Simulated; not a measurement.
# AgBr: from the start to rest

Aim: in AgBr, a database structure at a slightly changed volume, relax cell and atoms, then read levels, charges and fields where it ends.

The COD entry's cell or inner coordinates are ideal or old and differ from later refinements, so a difference from it is no clean test against experiment.

Method: DFT, r2SCAN, no spin polarisation, plane waves, PAW.

**Measured values to compare with.**

The firmest quantities here are the spin-orbit separations in X-ray photoemission from powders, since a rigid shift of the energy scale leaves them unchanged. The Br 3d separation is about 1.1 eV in a hydrothermal powder with metallic silver at its surface [4] and about 1.2 eV in solvothermal microcrystals made from LiBr with PVP [3]. The latter also give an Ag 3d separation of 6.0 eV [3].

The absolute Br 3d₅/₂ and 3d₃/₂ binding energies differ more: 67.9 and 69.0 eV for the hydrothermal powder [4], against 66.8 and 68.0 eV for the microcrystals, referred to C 1s at 284.6 eV [3]. Charge referencing may account for much of the offset. On the same scale, the microcrystals give Ag 3d₅/₂ at 367.5 eV and 3d₃/₂ at 373.5 eV, assigned to Ag⁺ in AgBr or Ag₂O [3]. The spin-orbit labels printed in [3] are interchanged and are corrected here.

For the optical gap, an absorption edge near 470 nm in precipitated particles converts to 2.64 eV [2], close to the usual indirect gap of about 2.6 eV. Lattice vibrations lower this gap relative to a static-lattice calculation.

Two gap values are more doubtful. Diffuse reflectance of microcrystals made from KBr gives about 2.40 eV [3], which is low for AgBr. A Tauc plot of (Ahν)² for a precipitated powder gives 2.60 eV [1], but that form presumes direct transitions, which in AgBr begin far higher.

Sources

[1] "Hydrothermal and Co-Precipitation Combined with Photo-Reduced Preparation of Ag/AgBr/MgBi2O6 Composites for Visible Light Degradation Toward Organics" (2024, doi:10.3390/nano14231865)
[2] "Magnetically Separable Fe3O4/AgBr Hybrid Materials: Highly Efficient Photocatalytic Activity and Good Stability" (2015, doi:10.1186/s11671-015-0952-x)
[3] "Shape tailoring of AgBr microstructures: effect of the cations of different bromide sources and applied surfactants" (2021, doi:10.1039/d0ra09144h)
[4] "Photocatalytic degradation of 2,4-dichlorophenol using nanomaterials silver halide catalysts" (2024, doi:10.1007/s11356-024-31921-1)

Compared below:

From a printed reference work, data compilation, for a bulk crystal of AgBr at 299.15 K: lattice constant a 5.7745 Å.

The results are compared with them further down.

## (1) The structure

The structure is cubic, space group Fm-3m (No. 225). The conventional cell has a = 5.794 Å, b = 5.794 Å, c = 5.794 Å, α = 90.00°, β = 90.00°, γ = 90.00°. Br (site symmetry m-3m) is surrounded by 6 Ag at 2.90 Å. Ag (site symmetry m-3m) has 6 Br at 2.90 Å as nearest neighbours.

Its coordinates follow in the input file.

The first density is read from a saved solution for the starting cell.

## (2) The relaxation

Input file input.yaml:

```yaml
crystal:
  lattice:
    - [0.0, 2.897019, 2.897019]
    - [2.897019, 0.0, 2.897019]
    - [2.897019, 2.897019, 0.0]
  atoms:
    - { symbol: Br, position: [0.5, 0.5, 0.5] }
    - { symbol: Ag, position: [0.0, 0.0, 0.0] }
  symmetry: { tolerance: 0.0003 }
kpoints:
  mp_grid: { grid: [8, 8, 8], shift: [0, 0, 0] }
magnetization:
  spin_polarized: false
scf:
  occupations: { method: fermi_dirac }
  lower_state_search: "off"
hamiltonian:
  pseudopotentials: { kind: paw }
  xc: r2scan
basis:
  ecutwfc: 500
  fft_grid_basis: typed
relax:
  max_steps: 40
  cell: { p_target: 0.0 }
  f_tol: 0.03
output:
  forces: true
  stress: true
  eigenvalues: true
  bader: true
  populations: true
  elf: true
  write_potential: true
  volumetric_format: npy
  dos:
    e_range: [-12, 8]
    de: 0.05
    projected: { site_lists: { Ag: [Ag], Br: [Br] } }
  write_density: true
checkpoint:
  read: saved_state
```

Launch:

```sh
$ dft run input.yaml --threads 2 --pin off --max-ram 3584MiB --backend cpu --events-out ev --progress --plain --runs-dir out
```

What it wrote, shortened:

```text
Warning: RAYON_NUM_THREADS=2 ignored (pool sized by the plan → 2); use --threads N
[...]
Pseudopotentials: kind: paw
Pseudopotential: Br, paw, valence charge 7, recommended cutoff 500 eV (meta_gga), Br.paw
Pseudopotential: Ag, paw, valence charge 19, recommended cutoff 500 eV (meta_gga), Ag.paw
Functional definition: r2SCAN
[...]
Crystal: 2 atoms, lattice volume = 48.628 Å³
Basis set: ecut = 500 eV, 1243 PW (Γ), exchange–correlation on 120×120×120 points (64 copies of the dense FFT grid, shifted against one another)
Bands: 17, of which v1, the nominal top of the filled ones, is band 13 counted from 1 (12 counted from 0)
Symmetry: 48 space group operations
Space group: Fm-3m (ITA 225), of the structure as read, at distance tolerance 1.1e-3 Å
k-points: 29 of 512
[...]
SCF iter   1: F=-10397.714522 eV  HF=-10397.715387 eV  |F-HF|=8.64e-4  |Δ(HF+E_count)|=         —  Δρ=6.41e-4  dr2=1.94e-4  dr2_τ=4.84e-4  ethr=1.05e-6  ⟨swp⟩=3.0  Hψ=3963  notcnv=0
[...]
relax step   1: F+E_penalty+E_count = -10397.71465692 eV  Δ(F+E_penalty+E_count) = +0.000e0 eV  max|allowed force component| = 5.949e-30 eV/Å  Δτ_max = 0.0000 Å  P = -0.216 GPa  Ω = 48.628 Å³  (4 SCF iters, dr2 threshold 1.00e-7 eV, accepted)
[...]
E sigma→0 (E₀):  -10397.714756 eV
Entropy (-TS):   -0.000057 eV (-0.029 meV/atom)
Fermi energy:    8.332630 eV
[...]
--- Forces (eV/Å), atoms counted from 1 ---
  atom   1  Br     0.00000000    -0.00000000    -0.00000000
  atom   2  Ag    -0.00000000     0.00000000    -0.00000000
[...]
--- Stress (GPa, compression-positive) ---
        0.044227      -0.000000      -0.000000
       -0.000000       0.044227      -0.000000
       -0.000000      -0.000000       0.044227
  P = ⅓ Tr σ = 0.0442 GPa (0.442 kbar)
--- Band table (eV; the first three rows and the last of 29) ---
  k-point 0: bands = ["-84.8809", "-47.5619", "-47.5619", "-47.5619", "-7.9111", "4.7981", "4.7981", "4.7981", "4.8098", "4.8098", "5.5907", "5.5907", "5.5907", "8.8004", "17.9545", "17.9545", "17.9545"]
[...]
--- Relaxed structure (2 steps of the walk, 2 accepted, 1 SCFs on fresh bases) ---
  F+E_penalty+E_count = -10397.71478442 eV   max|allowed force component| = 5.259e-30 eV/Å   (the final SCF, on the basis selected at the relaxed cell)
  cell:  # Å, volume = 48.3469 Å³
    - [-1.273408790380389e-35, 2.891431516631187, 2.891431516631187]
    - [2.891431516631187, -3.184607520559744e-34, 2.891431516631187]
    - [2.891431516631187, 2.891431516631187, 3.057266641521705e-34]
  atoms:
    - { symbol: Br, position: [0.5, 0.5, 0.5] }
    - { symbol: Ag, position: [7.141375522380855e-37, -3.4624851017604155e-37, -6.9249702035208286e-37] }
--- Löwdin populations: 2 sites ---
  site symbol       q [e]
     0     Br      7.4699
     1     Ag     18.4556
  spilling = 0.002863 (of n_electrons = 26.000000)
--- Bader charges: 2 sites ---
  site symbol  charge [e]  shift [e]
     0     Br     -0.5354     0.0000
     1     Ag      0.5354     0.0000
  estimated error of the sums over rays = 3.8e-4 e
```

Run time: 20 s. Hardware: 2 threads of Arm Neoverse N1, shared host; peak memory 0.49 GiB.

Step by step:

| step | energy from step 1 (eV/cell) | largest force component (eV/Å) | pressure (GPa) | volume (Å³) |
| --- | --- | --- | --- | --- |
| 1 | 0.0000 | 0.0000 | -0.22 | 48.63 |
| 2 | -0.0002 | 0.0000 | 0.05 | 48.35 |
| 3 | -0.0001 | 0.0000 | 0.04 | 48.35 |

Step 1 is the start. Step 3 repeats the geometry before on a plane-wave basis chosen anew for that cell, so the energy can jump there without any move; the table keeps such jumps.

| input's cell | before | after | change |
| --- | --- | --- | --- |
| a (Å) | 4.097 | 4.089 | -0.2 % |
| b (Å) | 4.097 | 4.089 | -0.2 % |
| c (Å) | 4.097 | 4.089 | -0.2 % |
| volume (Å³/atom) | 24.31 | 24.17 | -0.6 % |

## (3) Density of states

Counts of states in windows (eV from the Fermi level; tetrahedra), total and projected:

| from | to | total | Ag s | Ag d | Br p |
| --- | --- | --- | --- | --- | --- |
| -6.0 | -5.0 | 1.70 | 0.21 | 0.35 | 1.12 |
| -5.0 | -4.0 | 4.01 | 0.03 | 1.91 | 2.04 |
| -4.0 | -3.0 | 4.49 | 0.01 | 4.24 | 0.22 |
| -3.0 | -2.0 | 3.78 | 0.10 | 2.52 | 1.10 |
| -2.0 | -1.0 | 1.90 | 0.03 | 0.86 | 0.99 |
| -1.0 | 0.0 | 0.12 | 0.00 | 0.05 | 0.07 |
| 0.0 | 1.0 | 0.00 | 0.00 | 0.00 | 0.00 |
| 1.0 | 2.0 | 0.10 | 0.07 | 0.00 | 0.01 |
| 2.0 | 3.0 | 0.49 | 0.35 | 0.00 | 0.07 |
| 3.0 | 4.0 | 1.09 | 0.64 | 0.01 | 0.17 |

On the mesh the valence top lies at -0.82 eV and the conduction bottom at 0.47 eV on this scale.

## (4) Atomic charges

Gathered by element (positive charge: electrons given up): Löwdin charges also hold the electrons that the projection spills.

```
element  atoms  Bader charge (e)  Bader volume (Å³)  Löwdin charge (e)
     Br      1             -0.54               28.3              -0.47
     Ag      1             +0.54               20.1              +0.55
```

## (5) Maps of the fields

Maps in the plane spanned by b and c at height 0.000 along a (axes of the input's cell), one cell: b runs left to right (12 points from zero), c bottom to top (12 points), 60° apart. These are the smooth PAW fields, not the true ones near the nuclei.

Valence density. Ten steps from '0' (0.05 e/Å³) to '9' (21.00 e/Å³), finer at the low end (step k begins (100^(k/10) - 1)/99 of the way up):
```
997310000137
676310000013
233210000001
011100000000
000000000000
000000000000
000000000000
000000000111
210000001233
631000001367
973100001379
996200000269
```

ELF. Ten even steps from '0' (0.04) to '9' (0.86):
```
886310000136
565310000013
233210011001
011100012100
000000001100
000000000000
000110000000
000121000111
210011001233
531000001356
863100001368
985200000258
```

Atoms within 0.2 Å of the plane, in fractions of b and c: Ag at (1.00, 1.00).

## (6) Summary of results

| quantity | value |
| --- | --- |
| moves | 1 |
| energy gained | 0.1 meV/atom |
| largest move | 0.00 Å |
| space group (0.01 Å), before / after | Fm-3m / Fm-3m |
| cell | a = 4.089 Å, b = 4.089 Å, c = 4.089 Å, α = 60.00°, β = 60.00°, γ = 60.00° |
| volume | 24.17 Å³/atom (-0.6 %) |
| pressure at the end | 0.04 GPa |
| formation energy (elements from separate runs) | -0.46 eV/atom |
| gap (mesh) | 1.29 eV, indirect |
| least direct gap | 3.21 eV |
| Bader charges | Br -0.54, Ag +0.54 e |

The volume shrank by 0.6 %, and the atoms end where they began within the cell. With 48 symmetry operations imposed, the end may be a saddle point towards distortions that break them. There is a gap of 1.29 eV, with the least direct gap at 3.21 eV. A semilocal functional usually gives too small a gap. Set against separate runs on the elements (solid Br2 (Cmce), Ag fcc), it forms at -0.46 eV per atom, a bound cell by that test. Ag loses most charge (+0.54 e on average) and Br gains most (-0.54 e).

Measured lattice constant a of AgBr: 5.7745 Å (299.15 K; a printed reference work, data compilation). This calculation gives 5.783 Å (+0.1 %). The calculation has no thermal expansion or zero-point motion, which count for tenths of a per cent.
